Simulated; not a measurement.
# MnS (P6_3mc): a series of runs, part 2 of 2

## Step 3: Single point, PBE, collinear spin, ferromagnetic start

input.yaml

```yaml
crystal:
  lattice:
    - [3.9535769233, 0.0, 0.0]
    - [-1.9767884617, 3.4238980514, 0.0]
    - [0.0, 0.0, 6.34252886]
  atoms:
    - { symbol: Mn, position: [0.6666666667, 0.3333333333, 0.49884467], spin: 5.0 }
    - { symbol: Mn, position: [0.3333333333, 0.6666666667, 0.99884467], spin: 5.0 }
    - { symbol: S, position: [0.3333333333, 0.6666666667, 0.6261543] }
    - { symbol: S, position: [0.6666666667, 0.3333333333, 0.1261543] }
hamiltonian:
  xc: pbe
  pseudopotentials: { kind: paw }
magnetization:
  spin_polarized: true
  initial_magnetization: 10.0
  spin_locking: { lock_magnetization: hard }
kpoints:
  mp_grid: { grid: [7, 7, 4] }
scf:
  occupations: { method: fermi_dirac, width: 0.05 }
  lower_state_search: "off"
output:
  forces: true
  stress: true
  eigenvalues: true
```

Potentials or basis: built-in PAW.

Started as:

```bash
dft run input.yaml --threads 2 --pin off --max-ram 5632MiB --backend cpu --events-out ev --progress --plain --runs-dir out
```

Wall time 1.8 s (2 threads of AMD EPYC 9R45 (Zen 5), shared host); peak memory 0.42 GiB.

Results (log left out):

- Free energy: -9603.6657 eV
- Pressure: 3.5 GPa
- Largest force: 0.286 eV/Å
- Net moment: 10.00 μB per cell
- Absolute moment: 10.00 μB per cell
- Site moments: Mn +4.14; S +0.14 μB

Forces on the atoms (eV/Å):
```
Mn   0.000  0.000  0.286
Mn   0.000  0.000  0.286
S    0.000  0.000 -0.286
S    0.000  0.000 -0.286
```

Stress tensor (GPa, compression positive):
```
2.64 0.00 0.00
0.00 2.64 0.00
0.00 0.00 5.19
```

Caveat: the total moment is fixed, so each spin has its own Fermi level; only a ferromagnetic start was run, and an antiferromagnetic order may lie lower in energy; the thresholds are loose for stress.

## Step 4: Single point, PBE, collinear spin, ferromagnetic start

input.yaml: that of step 3 with these lines changed.

```diff
@@ -6,4 +6,4 @@
   atoms:
-    - { symbol: Mn, position: [0.6666666667, 0.3333333333, 0.49884467], spin: 5.0 }
-    - { symbol: Mn, position: [0.3333333333, 0.6666666667, 0.99884467], spin: 5.0 }
+    - { symbol: Mn, position: [0.6666666667, 0.3333333333, 0.49884467], spin: 6.0 }
+    - { symbol: Mn, position: [0.3333333333, 0.6666666667, 0.99884467], spin: 6.0 }
     - { symbol: S, position: [0.3333333333, 0.6666666667, 0.6261543] }
@@ -15,3 +15,3 @@
   spin_polarized: true
-  initial_magnetization: 10.0
+  initial_magnetization: 12.0
   spin_locking: { lock_magnetization: hard }
```

Potentials or basis: built-in PAW.

Started as:

```bash
dft run input.yaml --threads 2 --pin off --max-ram 5632MiB --backend cpu --events-out ev --progress --plain --runs-dir out
```

Log:

```text
Warning: output.stress: scf.convergence.dr2_threshold = 1e-7 eV (the SCF's general default) is looser than the 4e-10 eV advised for a printed stress (1e-10 eV for each atom of the cell: 4). What an SCF threshold leaves in a stress goes as its square root, and in the free energy as the threshold itself, and one threshold admits the most on a small cell: of the crystals measured, under no hybrid functional and no lock of the moments, on runs that ended without the residual-converged pass, on stresses that held no estimate of that error, the worst erred by over 100 MPa in a component at 1e-7 eV an atom and by under 5 at 1e-10. Set scf.convergence.dr2_threshold to 4e-10 eV or tighter. The threshold is an SCF's pass mark: one that does not reach it within its budget of iterations ends unconverged, or closes short of it on a stop that the run arms, and scf.convergence.dr2_threshold's page says what that costs each kind of run
Warning: RAYON_NUM_THREADS=2 ignored (pool sized by the plan → 2); use --threads N
Engine: dft, x86_64-unknown-linux-gnu
Pseudopotentials: kind: paw
Pseudopotential: Mn, paw, valence charge 15, recommended cutoff 420 eV (normal), Mn.paw
Pseudopotential: S, paw, valence charge 6, recommended cutoff 420 eV (normal), S.paw
Functional definition: PBE
  parameter kappa = 0.804
  parameter beta = 0.06672455060314922
  exchange = pbe_x(kappa = kappa, mu = beta*pi^2/3)
  correlation = pbe_c(beta = beta)
Crystal: 4 atoms, lattice volume = 85.857 Å³
Basis set: ecut = 420 eV, 1725 PW (Γ), exchange–correlation on 54×54×90 points (8 copies of the dense FFT grid, shifted against one another)
Bands: 33, of which v1, the nominal top of the filled ones, is band 21 counted from 1 (20 counted from 0)
Symmetry: 12 space group operations
Space group: P63mc (ITA 186), of the structure as read, at distance tolerance 4.4e-5 Å
Magnetic group: BNS 186.203 (UNI 1433), of the structure as read, at distance tolerance 4.4e-5 Å
k-points: 24 of 196 (time reversal used)
Non-local potential: Mn, projectors of the file, l = 0: 3, l = 1: 2, l = 2: 3, l = 3: 1
Non-local potential: S, projectors of the file, l = 0: 2, l = 1: 2, l = 2: 2
PAW form: soft (Blöchl's): semilocal exchange-correlation on the pseudo side does not see the compensation charge
PAW one-centre angular grid: Mn, 590 points (default); XC on 64 Gauss nodes
PAW one-centre angular grid: S, 110 points (default); XC on 64 Gauss nodes
Initial density: superposition of atomic densities (chi_scale 0.1, normalization cell, long waves kept (reshape's long-wave potential 0.00 eV rms))
Starting moments: Σ|m| = 12 μB on 2 of 4 sites
Initial wavefunctions: pseudopotential atomic-orbital guess
[... 16 lines left out ...]
Magnetization: 12.0000 μB (27.0000 up, 15.0000 down)
Absolute magnetization: 12.0001 μB (∫|ρ↑−ρ↓|, with the PAW one-centre terms)
Spin contamination: 0.0129 ħ² per cell (⟨S²⟩ above its minimum at these occupations)
Per-site moments (μB) at R_I (Å): [(4.285205212302942, 0.9750672638722446), (4.285205212302933, 0.9750672638722446), (0.49944114931721956, 0.9750672638722446), (0.4994411493172197, 0.9750672638722446)]
Free energy (F): -9597.441813 eV
Harris-Foulkes:  -9597.441813 eV  (|F-HF|=6.70e-8)
Internal energy: -9597.370075 eV  (E = F + TS)
E sigma→0 (E₀):  -9597.405944 eV
Entropy (-TS):   -0.071738 eV (-17.934 meV/atom)
Fermi energy:    7.681452 (↑ 11.000771, ↓ 4.362133) eV
--- Per-component energies (eV) ---
  E_band       = -707.654377
  E_kinetic    = 811.741077
  E_local      = -5547.421173  (includes V_loc(G=0)·N_el)
  E_nonlocal   = 562.050672
  E_hartree    = 2273.183137
  E_xc         = -415.936859
  E_vxc        = -458.295572  (∫ρ·V_xc dr)
  E_paw        = -3811.506054  (= ΣΔE_a)
  E_vpaw       = -622.094008  (= ΣTr[D̂ρ^β])
  E_aug_tail   = -0.000016  (compensation charges beyond the density's cutoff)
  E_ewald      = -3469.480858
  E_smearing   = -0.071738  (= −TS)
  E_closure    = 0.000000  (closes the sum)
  Σ components = -9597.441813   (vs F -9597.441813, Δ=0.00e0)
--- Forces (eV/Å), atoms counted from 1 ---
  atom   1  Mn     0.00000000     0.00000000     0.30428667
  atom   2  Mn     0.00000000    -0.00000000     0.30428667
  atom   3  S     -0.00000000     0.00000000    -0.30421667
  atom   4  S     -0.00000000    -0.00000000    -0.30421667
  max |Σ_I F_I| component: 1.40e-4 eV/Å
--- Stress (GPa, compression-positive) ---
       12.856336       0.000000       0.000000
        0.000000      12.856336       0.000000
        0.000000       0.000000      15.153784
  P = ⅓ Tr σ = 13.6222 GPa (136.222 kbar)
--- Band table (eV; the first three rows and the last of 48) ---
  k-point 0 ↑: bands = ["-74.4919", "-74.4918", "-43.2418", "-43.2377", "-43.2373", "-43.2373", "-43.2366", "-43.2366", "-6.9094", "-6.1874", "1.3908", "2.3854", "2.4412", "2.4412", "2.6117", "2.6117", "4.1811", "4.1811", "4.4505", "4.4505", "4.5861", "6.5282", "6.5282", "7.5125", "7.5873", "7.5873", "8.3951", "10.1116", "13.1106", "13.1106", "13.5963", "14.3155", "14.3155"]
  k-point 1 ↑: bands = ["-74.4919", "-74.4918", "-43.2412", "-43.2383", "-43.2372", "-43.2372", "-43.2367", "-43.2367", "-6.8129", "-6.3036", "1.4963", "2.1972", "2.4554", "2.4554", "2.5746", "2.5746", "4.2336", "4.2336", "4.4276", "4.4276", "4.9511", "6.6667", "6.6667", "6.7984", "7.4161", "7.4161", "9.2148", "10.1206", "13.1271", "13.1638", "13.1638", "13.9451", "13.9692"]
  k-point 2 ↑: bands = ["-74.4918", "-74.4918", "-43.2397", "-43.2397", "-43.2370", "-43.2370", "-43.2370", "-43.2370", "-6.5679", "-6.5679", "1.8069", "1.8069", "2.5038", "2.5038", "2.5038", "2.5038", "4.3448", "4.3448", "4.3448", "4.3448", "5.8206", "5.8206", "7.0256", "7.0256", "7.0256", "7.0256", "9.9924", "9.9924", "13.0396", "13.0396", "13.4441", "13.4441", "13.4441"]
  k-point 23 ↓: bands = ["-69.6460", "-69.6460", "-38.4888", "-38.4888", "-38.4800", "-38.4800", "-38.4790", "-38.4790", "-5.2704", "-5.2704", "2.8091", "2.8091", "3.6122", "3.6122", "4.5134", "4.5134", "8.1313", "8.1313", "8.5923", "8.5923", "8.8979", "8.8979", "9.1503", "9.1503", "9.6288", "9.6288", "13.4474", "13.4474", "14.4010", "14.4010", "15.1797", "15.1797", "16.7072"]
```

It took 1.9 s on 2 threads of AMD EPYC 9R45 (Zen 5), shared host; peak memory 0.42 GiB.

Results:

| Property | Result |
| --- | --- |
| Free energy | -9597.4418 eV |
| Pressure | 13.6 GPa |
| Largest force | 0.304 eV/Å |
| Net moment | 12.00 μB per cell |
| Absolute moment | 12.00 μB per cell |
| Site moments | Mn +4.29; S +0.50 μB |

Forces in eV/Å, atoms in the order of the input:
```
Mn   0.000  0.000  0.304
Mn   0.000  0.000  0.304
S    0.000  0.000 -0.304
S    0.000  0.000 -0.304
```

Stress tensor (GPa, compression positive):
```
12.86  0.00  0.00
 0.00 12.86  0.00
 0.00  0.00 15.15
```

Caveat: the total moment is fixed, so each spin has its own Fermi level; only a ferromagnetic start was run, and an antiferromagnetic order may lie lower in energy; the thresholds are loose for stress.

## Step 5: Single point, PBE, collinear spin, ferromagnetic start

input.yaml: that of step 4 with these lines changed.

```diff
@@ -6,4 +6,4 @@
   atoms:
-    - { symbol: Mn, position: [0.6666666667, 0.3333333333, 0.49884467], spin: 6.0 }
-    - { symbol: Mn, position: [0.3333333333, 0.6666666667, 0.99884467], spin: 6.0 }
+    - { symbol: Mn, position: [0.6666666667, 0.3333333333, 0.49884467], spin: 8.0 }
+    - { symbol: Mn, position: [0.3333333333, 0.6666666667, 0.99884467], spin: 8.0 }
     - { symbol: S, position: [0.3333333333, 0.6666666667, 0.6261543] }
@@ -15,3 +15,3 @@
   spin_polarized: true
-  initial_magnetization: 12.0
+  initial_magnetization: 16.0
   spin_locking: { lock_magnetization: hard }
```

Started as:

```bash
dft run input.yaml --threads 2 --pin off --max-ram 5632MiB --backend cpu --events-out ev --progress --plain --runs-dir out
```

Run time: 2 s. Hardware: 2 threads of AMD EPYC 9R45 (Zen 5), shared host; peak memory 0.43 GiB.

The run converged. Its results:

```
Free energy     : -9582.6593 eV
Pressure        : 33.4 GPa
Largest force   : 0.150 eV/Å
Net moment      : 16.00 μB per cell
Absolute moment : 16.00 μB per cell
Site moments    : Mn +4.57; S +1.23 μB
```

Forces on the atoms (eV/Å):
```
Mn   0.000  0.000  0.150
Mn   0.000  0.000  0.150
S    0.000  0.000 -0.150
S    0.000  0.000 -0.150
```

Stress tensor (GPa, compression positive):
```
33.09  0.00  0.00
 0.00 33.09  0.00
 0.00  0.00 34.13
```

Caveat: the pressure on the cell as given is tens of GPa; the total moment is fixed, so each spin has its own Fermi level; only a ferromagnetic start was run, and an antiferromagnetic order may lie lower in energy; the thresholds are loose for stress.

## Step 6: Overview

| fixed moment (μB) | pressure (GPa) | moment (μB) | largest force (eV/Å) |
| --- | --- | --- | --- |
| 8.0 | -4.8 | 8.00 | 0.12 |
| 10.0 | 3.5 | 10.00 | 0.29 |
| 12.0 | 13.6 | 12.00 | 0.30 |
| 16.0 | 33.4 | 16.00 | 0.15 |

Alike in all rows: task single point; level PBE; potentials or basis built-in PAW; spin collinear, ferromagnetic start; cell as given; k mesh 7 × 7 × 4; cutoff (eV) 420; smearing fermi-dirac 0.05 eV.

Caveats: the total moment is fixed, so each spin has its own Fermi level; only a ferromagnetic start was run, and an antiferromagnetic order may lie lower in energy; the thresholds are loose for stress; the pressure on the cell as given is tens of GPa (some runs).

Absolute energies hang on the potentials; compare differences alone.
